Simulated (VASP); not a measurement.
Here is a VASP 6.6.1 calculation.

File INCAR:

```
PREC     = Accurate       # precision mode
ENCUT    = 520            # plane-wave cutoff, eV
EDIFF    = 1E-7           # SCF threshold, eV
ISMEAR   = -1             # smearing method
SIGMA    = 0.05           # smearing width, eV
LREAL    = False          # projectors in reciprocal space
LASPH    = True           # aspherical terms in the spheres
NELM     = 100            # most SCF steps
ALGO     = Fast           # electronic algorithm
ISIF     = 2              # what is computed and relaxed
LWAVE    = False          # write WAVECAR
LCHARG   = False          # write CHGCAR
GGA      = PE             # functional
NBANDS   = 47             # bands
```

Contents of KPOINTS:

```
regular mesh
0
Gamma
  6 6 6
```

POSCAR

```
CsCdN3O6
1.0
    5.3900000000      0.0000000000      0.0000000000
    0.0000000000      5.3900000000      0.0000000000
    0.0000000000      0.0000000000      5.3900000000
Cs Cd N O
1 1 3 6
Direct
    0.0000000000      0.0000000000      0.0000000000
    0.5000000000      0.5000000000      0.5000000000
    0.0000000000      0.5000000000      0.5000000000
    0.5000000000      0.0000000000      0.5000000000
    0.5000000000      0.5000000000      0.0000000000
    0.0000000000      0.2687916533      0.5000000000
    0.0000000000      0.7312083467      0.5000000000
    0.5000000000      0.0000000000      0.2687916533
    0.5000000000      0.0000000000      0.7312083467
    0.2687916533      0.5000000000      0.0000000000
    0.7312083467      0.5000000000      0.0000000000
```

Potentials or basis: VASP PAW PBE potentials, release 64 (Cs_sv, Cd, N, O).

Command:

```console
$ cat potpaw_PBE.64/Cs_sv/POTCAR potpaw_PBE.64/Cd/POTCAR potpaw_PBE.64/N/POTCAR potpaw_PBE.64/O/POTCAR > POTCAR
$ mpirun -np 1 vasp_std > vasp.out
```

What does it give for the largest force?

0.428 eV/Å.

Predict the band gap on the k mesh.

none (metal or under the smearing width).

Forces on the atoms (eV/Å):
```
Cs   0.000  0.000  0.000
Cd   0.000  0.000  0.000
N    0.000  0.000  0.000
N    0.000  0.000  0.000
N    0.000  0.000  0.000
O    0.000 -0.428  0.000
O    0.000  0.428  0.000
O    0.000  0.000 -0.428
O    0.000  0.000  0.428
O   -0.428  0.000  0.000
O    0.428  0.000  0.000
```

Caveat: the standard files for N, O and F lose accuracy on very short bonds. The run has no spin-orbit coupling, so splittings on Cs are missing.

Time and hardware: the PBE single point behind this (11 atoms in its input) took 1.7 min of wall time on one MPI rank of AMD EPYC 9R45 (Zen 5). The host was shared with other jobs, which can slow a run.
